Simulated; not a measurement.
Two states of NaYbS₂

```
CELL_PARAMETERS angstrom
3.88564 2.24337 13.10485
-1.94282 1.12169 6.55243
0.00000 -2.24337 6.55243
ATOMIC_POSITIONS crystal
Yb 0.00000 0.00000 0.00000
Yb 0.50000 0.00000 0.00000
S 0.12862 0.25723 0.25723
S 0.62862 0.25723 0.25723
S 0.37139 0.74277 0.74277
S 0.87138 0.74277 0.74277
Na 0.25000 0.50000 0.50000
Na 0.75000 0.50000 0.50000
```

Method: PBE, with U_eff = 2.63 eV on Yb f (atomic projectors); PAW, plane waves to 420 eV, 3×5×5 (shifted by 0.5, 0, 0 steps) mesh, fermi-dirac occupations (width 0.1 eV), atoms fixed. The cell carries a charge of +2 e on a uniform background.

State A: Yb1 down, Yb2 up (collinear spin). State B: Yb1 up, Yb2 up (collinear spin).

Q: Which state is lower, and how do they differ?

A: State B is lower by 1.6 meV an atom at zero smearing; in free energy at this smearing B lies -0.6 meV an atom from A. So small a gap isn't resolved on this mesh where a state is a metal.

```csv
state,free energy (meV/atom),largest moment in a small sphere (μB),net moment (μB/cell),gap on mesh (eV),pressure (GPa),largest force (eV/Å)
A,0.6,0.73,0.00,metal,n/a,0.25
B,0.0,0.74,1.35,metal,n/a,0.26
```

Origin: a database entry at a rescaled volume. Caveats: another magnetic order, which this cell may not hold, can open a gap; the k mesh is coarse if the cell is a metal; charged cell with a uniform background.

Run times: of two timed runs behind this (inputs of 8 atoms), the shorter took 1.7 min of wall time and the longer 2.3 min, on one thread (processor not recorded). The program was a development build.
